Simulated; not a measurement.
The cell is HgO (P3_121) from a database structure; cell and atoms were relaxed with r2SCAN+rVV10. It is trigonal, P3_121 (No. 152); a = 3.567 Å, c = 8.743 Å in the conventional setting, 16.06 Å³ an atom. Hg is surrounded by 2 O at 2.04 Å; O is surrounded by 2 Hg at 2.04 Å.

```yaml
crystal:
  lattice:
    - [3.56699, 0.00000, 0.00000]
    - [-1.78350, 3.08910, 0.00000]
    - [0.00000, 0.00000, 8.74350]
  atoms:
    - { symbol: Hg, position: [0.24153, 0.24153, 0.50000] }
    - { symbol: Hg, position: [0.00000, 0.75847, 0.16667] }
    - { symbol: Hg, position: [0.75847, 0.00000, 0.83333] }
    - { symbol: O, position: [0.53797, 0.53797, 0.00000] }
    - { symbol: O, position: [0.00000, 0.46203, 0.66667] }
    - { symbol: O, position: [0.46203, 0.00000, 0.33333] }
```

4 runs of a plane-wave code on this cell differ in the functional (and in the settings that go with it). Levels are in eV from each run's valence top; v1 is the last filled band, c1 the first empty one.

Run A, mean stress +1.5 GPa (compression positive):
```
point     v2     v1    c1    c2
    Γ  -0.23  -0.23  3.14  5.67
    M  -0.51  -0.50  5.51  6.30
    K  -0.58  -0.58  6.97  7.16
    A  -0.21  -0.21  4.02  4.02
```

Run B, mean stress -4.0 GPa (compression positive):
```
point     v2     v1    c1    c2
    Γ  -0.18  -0.18  1.28  3.36
    M  -0.47  -0.44  3.17  3.93
    K  -0.60  -0.60  4.28  4.55
    A  -0.19  -0.19  1.92  1.92
```

Run C, mean stress +1.6 GPa (compression positive):
```
point     v2     v1    c1    c2
    Γ  -0.23  -0.23  2.43  4.93
    M  -0.50  -0.49  4.78  5.56
    K  -0.58  -0.58  6.21  6.40
    A  -0.21  -0.21  3.29  3.29
```

Run D, mean stress +1.7 GPa (compression positive):
```
point     v2     v1    c1    c2
    Γ  -0.19  -0.19  1.59  3.91
    M  -0.47  -0.45  3.78  4.55
    K  -0.58  -0.58  4.91  5.17
    A  -0.19  -0.19  2.32  2.32
```

Problem. Match the runs to LDA, r2SCAN, HSE06, PBE0.

Solution. A is PBE0, B is LDA, C is HSE06, D is r2SCAN. In order of the gap: LDA 1.27, r2SCAN 1.59, HSE06 2.43, PBE0 3.14 eV.

The values are computed, spin-unpolarised, and not measurements.

Spin-orbit coupling is left out; in compounds of Pb, Bi, Tl or Hg it can lower a gap by up to about 1 eV, split its edges or invert the bands.

The stress of a hybrid is loosely converged in these runs.

The meshes of the hybrids are coarse, so their gaps aren't converged to the digits shown.

Cost: 7 timed runs behind this (inputs of 6 atoms) needed 8.1 s to 1.7 min of wall time each (median 61 s), on 4 threads of Arm Neoverse V1. Of these: LDA single point, 8.1 s; PBE band structure, 12 s; r2SCAN single point, 19 s; HSE06 single point, 79 s; PBE0 single point, 1.7 min; r2SCAN+rVV10 relaxation, 1.7 min. Launch command: `dft run input.yaml --threads 4 --pin off --max-ram 5529MiB --backend cpu --events-out ev --progress --plain --runs-dir out`. This isn't a like-for-like benchmark. The hosts were shared, and the program was a development build.
